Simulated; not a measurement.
# How much do the gradients of As2S3 depend on the method?

Cell: a computed structure from the Materials Project (it need not be an observed phase).

```cif
data_As2S3
_symmetry_space_group_name_H-M 'P-1'
_symmetry_Int_Tables_number 2
_cell_length_a 5.8143
_cell_length_b 8.9569
_cell_length_c 10.5972
_cell_angle_alpha 78.764
_cell_angle_beta 76.773
_cell_angle_gamma 89.910
loop_
_atom_site_label
_atom_site_type_symbol
_atom_site_symmetry_multiplicity
_atom_site_Wyckoff_symbol
_atom_site_fract_x
_atom_site_fract_y
_atom_site_fract_z
As1 As 2 i 0.6073 0.6410 0.3246
As3 As 2 i 0.1798 0.8281 0.1664
As5 As 2 i 0.6238 0.3249 0.1699
As7 As 2 i 0.0665 0.1393 0.3286
S9 S 2 i 0.0964 0.0776 0.1267
S11 S 2 i 0.4936 0.8776 0.2462
S13 S 2 i 0.2456 0.3760 0.2536
S15 S 2 i 0.9401 0.7298 0.3681
S17 S 2 i 0.6979 0.2293 0.3715
S19 S 2 i 0.7450 0.5739 0.1248
```

One atom of each set is listed.

First run. Level of theory: DFT, PBE, plane waves and PAW, scalar-relativistic, 420 eV cutoff, Γ-centred 5×3×3 k-points, Fermi–Dirac smearing 0.01 eV.

```
site  V_zz (10²¹ V/m²)     η
 As1            -16.99  0.05
 As3            -17.38  0.06
 As5            -17.45  0.07
 As7            -16.87  0.07
  S9            -18.53  0.58
 S11            -19.73  0.51
 S13            -19.72  0.50
 S15            -18.64  0.58
 S17            -18.77  0.59
 S19            -18.47  0.58
```

Second run. The same atoms and settings, except that the functional is r2SCAN and the cutoff is 500 eV.

Q: What does the second run give?

A: 

| site | V_zz | η | change of V_zz |
| --- | --- | --- | --- |
| As1 | -18.61 | 0.04 | -1.62 |
| As3 | -19.00 | 0.06 | -1.62 |
| As5 | -19.07 | 0.07 | -1.62 |
| As7 | -18.49 | 0.06 | -1.62 |
| S9 | -18.97 | 0.59 | -0.44 |
| S11 | -20.1 | 0.51 | -0.41 |
| S13 | -20.2 | 0.50 | -0.45 |
| S15 | -19.03 | 0.59 | -0.39 |
| S17 | -19.17 | 0.60 | -0.40 |
| S19 | -18.91 | 0.59 | -0.44 |

The largest change of V_zz is on As7, from -16.87 to -18.49. In per cent, |V_zz| changes by +9 to +10 on As, +2 on S (all sites that start above 0.5).

For the first run: The largest force is 0.4 eV/Å, so the atoms aren't at the calculated equilibrium and relaxing them would move these values.

Run times: of two timed runs behind this (inputs of 20 atoms), the shorter needed 63 s of wall time and the longer 2.3 min, on 4 threads of Arm Neoverse N1. Launch command: `dft run input.yaml --threads 4 --pin off --max-ram 8192MiB --backend cpu --events-out ev --progress --plain --runs-dir out`. The hosts were shared with other jobs. The program was a development build.
